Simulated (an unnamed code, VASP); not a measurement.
## Al3Cu: VASP beside the unnamed code

INCAR

```
  PREC = Accurate
  ENCUT = 520
  EDIFF = 1E-6
  ISMEAR = -1
  SIGMA = 0.05
  LREAL = F
  LASPH = T
  NELM = 100
  ALGO = Fast
  ISIF = 2
  LWAVE = F
  LCHARG = F
  GGA = PS
  NBANDS = 18
```

File KPOINTS:

```
regular mesh
0
Gamma
  10 10 4
```

The input POSCAR:

```
Al3Cu
1.0
    2.7408548069      0.0000000000      0.0000000000
    0.0000000000      2.7408548069      0.0000000000
    0.0000000000      0.0000000000      7.4118584836
Cu Al
1 3
Direct
    0.0000000000      0.0000000000      0.0000000000
    0.5000000000      0.5000000000      0.7738844900
    0.5000000000      0.5000000000      0.2261155100
    0.0000000000      0.0000000000      0.5000000000
```

input.yaml

```yaml
crystal:
  lattice:
    - [2.7408548069, 0.0, 0.0]
    - [0.0, 2.7408548069, 0.0]
    - [0.0, 0.0, 7.4118584836]
  atoms:
    - { symbol: Cu, position: [0.0, 0.0, 0.0] }
    - { symbol: Al, position: [0.5, 0.5, 0.77388449] }
    - { symbol: Al, position: [0.5, 0.5, 0.22611551] }
    - { symbol: Al, position: [0.0, 0.0, 0.5] }
kpoints:
  mp_grid: { grid: [10, 10, 4] }
scf:
  occupations: { method: fermi_dirac, width: 0.05 }
hamiltonian:
  xc: pbesol
  pseudopotentials: { kind: all_electron, lapw: { basis_error: 0.001 } }
output:
  forces: true
  stress: true
  eigenvalues: true
```

Change from the starting cell: volume scaled by 0.96.

Alike in both runs: task single point; functional PBEsol; k mesh 10 × 10 × 4; occupations fermi-dirac, width 0.05 eV; no spin polarisation.

|  | VASP | unnamed code |
| --- | --- | --- |
| version | VASP 6.6.1 | unnamed code |
| potentials or method | VASP PAW PBE potentials, release 64 (Cu, Al) | all-electron LAPW, scalar-relativistic |
| plane-wave cutoff (eV) | 520 | see its input |

|  | VASP | unnamed code | unnamed code less VASP |
| --- | --- | --- | --- |
| gap on the k mesh at the Fermi level (eV) | none | none | - |
| pressure (GPa) | 6.1 | 5.8 | -0.28 |
| largest component of the traceless stress (GPa) | 0.88 | 0.91 | +0.030 |
| rms of the force components (eV/Å) | 0.052 | 0.060 | +0.0078 |

Atom by atom the forces differ by 0.008 eV/Å (rms over components). A gap of «none» marks a metal or a gap that the smearing closes. The unnamed code ran all-electron here, so the differences hold the error of VASP's frozen core and of both bases.

Caveats: the PAW data sets were made with another functional, which shifts forces and pressure a little (VASP).

How long it took:

|  | VASP | unnamed code |
| --- | --- | --- |
| wall time | not given | 17 s |
| run on | 1 core | 2 threads |
| processor | Intel Xeon 6975P-C (Granite Rapids) | Arm Neoverse V1 |
| launch command | `mpirun -np 1 vasp_std > vasp.out` | `dft run input.yaml --threads 2 --pin off --max-ram 8192MiB --backend cpu --events-out ev --progress --plain --runs-dir out` |

Each time is that of a single run on a host shared with other jobs, which can slow it. A time includes anything else that the run computed. The unnamed code was a development build. These times show the scale of the cost.
